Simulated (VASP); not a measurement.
ZnCdSe2:

```xyz
4
Lattice="4.1505 0.0000 0.0000 0.0000 4.1505 0.0000 0.0000 0.0000 5.9620" Properties=species:S:1:pos:R:3 pbc="T T T"
Cd    0.0000    0.0000    0.0000
Se    2.0752    0.0000    1.6331
Se    0.0000    2.0752    4.3289
Zn    2.0752    2.0752    2.9810
```

The cell comes from a database or a generator and needn't be the stable form of this composition.

Base run:

| Property | Result |
| --- | --- |
| Program | VASP 6.6.1 |
| Functional | TB-mBJ |
| Potentials or basis | VASP PAW PBE potentials, release 64 (Cd, Se, Zn) |
| Cutoff | 520 eV |
| k mesh | 5 × 5 × 4 |
| Occupations | fermi-dirac, width 0.05 eV |
| Spin | no spin polarisation |

Its results: band gap on the k mesh 2.19 eV, direct.

Question: The run is repeated on the same cell with these changes: functional from TB-mBJ to SCAN. What comes out?

Answer: Band gap on the k mesh 1.19 eV, direct.

Wall-clock times with 4 atoms in the input: TB-mBJ band structure, 3.5 min; SCAN band structure, 9.2 min. They ran on one MPI rank of AMD EPYC 9R45 (Zen 5). Launch command: `mpirun -np 1 vasp_std > vasp.out`. Each time covers all that its run computed. The hosts were shared with other jobs.
